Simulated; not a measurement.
Crystal: MnPt3.

```xyz
4
Lattice="3.9000 0.0000 0.0000 0.0000 3.9000 0.0000 0.0000 0.0000 3.9000" Properties=species:S:1:pos:R:3 pbc="T T T"
Pt    1.9500    1.9500    0.0000
Pt    1.9500    0.0000    1.9500
Pt    0.0000    1.9500    1.9500
Mn    0.0000    0.0000    0.0000
```

Base run:

| Quantity | Value |
| --- | --- |
| Program | unnamed code |
| Functional | PBEsol |
| Potentials or basis | built-in PAW |
| Cutoff | 420 eV |
| Density cutoff | 1680 eV |
| k mesh | 7 × 7 × 7 |
| Occupations | fermi-dirac, width 0.05 eV |
| Spin | collinear spin, ferromagnetic start |
| Starting moments | [0.0, 0.0, 0.0, 4.0] μB |

Its results: band gap on the k mesh none (metal or under the smearing width); pressure -4.9 GPa; net moment 4.21 μB per cell; site moments Pt +0.15; Mn +3.74 μB.

The run is repeated on the same cell with these changes: functional from PBEsol to r2SCAN; cutoff from 420 eV to 500 eV; density cutoff from 1680 eV to 2000 eV. What comes out?

Band gap on the k mesh none (metal or under the smearing width); pressure 1.2 GPa; net moment 4.41 μB per cell; site moments Pt +0.16; Mn +4.02 μB.

Caveats: the PAW data sets come from PBE, with cores solved anew for the run's functional, which leaves a small shift of forces and pressure; the magnetic or orbital state may not be the lowest (some runs).

Not every run made on this cell is shown here.

Wall time of the runs with 4 atoms in the input: PBEsol single point, 5.5 s on one thread of Intel Xeon at 2.3 GHz; r2SCAN band structure, 25 s on 2 threads of Arm Neoverse V2. Launch command of the longer: `dft run input.yaml --threads 2 --pin off --max-ram 5632MiB --backend cpu --events-out ev --progress --plain --runs-dir out`. This isn't a like-for-like benchmark. The hosts were shared with other jobs. The program was a development build.
